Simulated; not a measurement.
Input and command of a calculation (plane waves; scalar-relativistic PAW potentials unless the input names others):

```yaml
crystal:
  lattice:
    - [0.0, 2.3694007575, 2.2989562575]
    - [2.3694007575, 0.0, 2.2989562575]
    - [2.3694007575, 2.3694007575, 0.0]
  atoms:
    - { symbol: Cd, position: [0.0, 0.0, 0.0] }
    - { symbol: O, position: [0.5, 0.5, 0.5] }
basis:
  ecutwfc: 420
kpoints:
  mp_grid: { grid: [1, 1, 1] }
hamiltonian:
  xc: pbe
scf:
  occupations: { method: gaussian, width: 0.1 }
  max_iter: 50
output:
  forces: true
  eigenvalues: true
  stress: true
```

```bash
dft run input.yaml --threads 1 --pin off --max-ram 1331MiB --backend cpu --events-out ev --progress --plain --runs-dir out
```

Abridged log:
```
Basis set: ecut = 420 eV, 531 PW (Γ), exchange–correlation on 48×48×48 points (8 copies of the dense FFT grid, shifted against one another)
Bands: 17, of which v1, the nominal top of the filled ones, is band 13 counted from 1 (12 counted from 0)
Symmetry: 16 space group operations
k-points: 1
SCF iter   1: F=—  HF=-8817.955270 eV  |F-HF|=—  |Δ(HF+E_count)|=         —  Δρ=1.23e-1  dr2=4.63e0  ethr=1.77e-3  ⟨swp⟩=4.0  Hψ=67  notcnv=0
SCF iter   2: F=—  HF=-8819.974410 eV  |F-HF|=—  |Δ(HF+E_count)|=    2.02e0  Δρ=1.98e-1  dr2=1.06e1  ethr=1.77e-3  ⟨swp⟩=3.0  Hψ=44  notcnv=0  recentre
SCF iter   3: F=—  HF=-8817.063665 eV  |F-HF|=—  |Δ(HF+E_count)|=    2.91e0  Δρ=8.86e-2  dr2=2.69e0  ethr=1.77e-3  ⟨swp⟩=3.0  Hψ=40  notcnv=0
SCF iter   4: F=—  HF=-8816.961367 eV  |F-HF|=—  |Δ(HF+E_count)|=   1.02e-1  Δρ=1.23e-2  dr2=3.37e-2  ethr=1.77e-3  ⟨swp⟩=1.0  Hψ=25  notcnv=0
SCF iter   5: F=—  HF=-8816.965783 eV  |F-HF|=—  |Δ(HF+E_count)|=   4.42e-3  Δρ=2.07e-2  dr2=1.56e-1  ethr=1.30e-4  ⟨swp⟩=1.0  Hψ=17  notcnv=0
SCF iter   6: F=—  HF=-8817.004155 eV  |F-HF|=—  |Δ(HF+E_count)|=   3.84e-2  Δρ=6.60e-2  dr2=1.40e0  ethr=1.30e-4  ⟨swp⟩=2.0  Hψ=21  notcnv=0  recentre
SCF iter   7: F=—  HF=-8816.961458 eV  |F-HF|=—  |Δ(HF+E_count)|=   4.27e-2  Δρ=7.68e-3  dr2=2.11e-2  ethr=1.30e-4  ⟨swp⟩=2.0  Hψ=26  notcnv=0
SCF iter   8: F=—  HF=-8816.960929 eV  |F-HF|=—  |Δ(HF+E_count)|=   5.28e-4  Δρ=2.47e-3  dr2=1.80e-3  ethr=8.11e-5  ⟨swp⟩=1.0  Hψ=17  notcnv=0
SCF iter   9: F=—  HF=-8816.960948 eV  |F-HF|=—  |Δ(HF+E_count)|=   1.83e-5  Δρ=2.71e-3  dr2=2.40e-3  ethr=6.93e-6  ⟨swp⟩=1.0  Hψ=17  notcnv=0
SCF iter  10: F=—  HF=-8816.960880 eV  |F-HF|=—  |Δ(HF+E_count)|=   6.76e-5  Δρ=9.64e-4  dr2=3.25e-4  ethr=6.93e-6  ⟨swp⟩=1.0  Hψ=17  notcnv=0
SCF iter  11: F=—  HF=-8816.960882 eV  |F-HF|=—  |Δ(HF+E_count)|=   1.64e-6  Δρ=2.56e-4  dr2=1.88e-5  ethr=1.25e-6  ⟨swp⟩=1.0  Hψ=17  notcnv=0
SCF iter  12: F=—  HF=-8816.960853 eV  |F-HF|=—  |Δ(HF+E_count)|=   2.83e-5  Δρ=9.67e-5  dr2=1.25e-6  ethr=7.25e-8  ⟨swp⟩=1.0  Hψ=17  notcnv=0
SCF iter  13: F=-8816.960853 eV  HF=-8816.960853 eV  |F-HF|=1.30e-9  |Δ(HF+E_count)|=   1.77e-8  Δρ=5.79e-6  dr2=3.39e-9  ethr=3.85e-10  ⟨swp⟩=2.0  Hψ=52  notcnv=0
SCF 1 converged in 13 iterations: F = -8816.960853 eV  dr2 = 3.39e-9
SCF converged after 13 iterations
Free energy (F): -8816.960853 eV
Harris-Foulkes:  -8816.960853 eV  (|F-HF|=1.30e-9)
Internal energy: -8816.811965 eV  (E = F + TS)
E sigma→0 (E₀):  -8816.886409 eV
Entropy (-TS):   -0.148889 eV (-74.444 meV/atom)
Fermi energy:    12.608521 eV
--- Forces (eV/Å), atoms counted from 1 ---
  atom   1  Cd     0.00000000     0.00000000     0.00000000
  atom   2  O      0.00000000     0.00000000     0.00000000
--- Stress (GPa, compression-positive) ---
       10.605673       0.000000       0.000000
        0.000000      10.605673       0.000000
        0.000000       0.000000       8.016204
  P = ⅓ Tr σ = 9.7425 GPa (97.425 kbar)
```

Question: What is wrong with this input?

Answer: The fault is one k-point for a small cell (kpoints.mp_grid.grid: [14, 14, 14] → [1, 1, 1], the first being the value of the sound run). Setting it back cures it. The run converged all the same, with an energy at zero smearing 2.3 eV/atom above the reference's, pressure 9.74 GPa, largest force 0.000 eV/Å, gap on the mesh 0.08 eV, so convergence alone doesn't show that an input is right. A reference run from the same start on usual settings converged with pressure 7.06 GPa, largest force 0.000 eV/Å, no gap on the mesh.

Cost: of two timed runs behind this (inputs of 2 atoms), the shorter needed 1.1 s of wall time and the longer 9.6 s, on one thread (processor not recorded). For example: PBE single point, 9.6 s. The program was a development build.
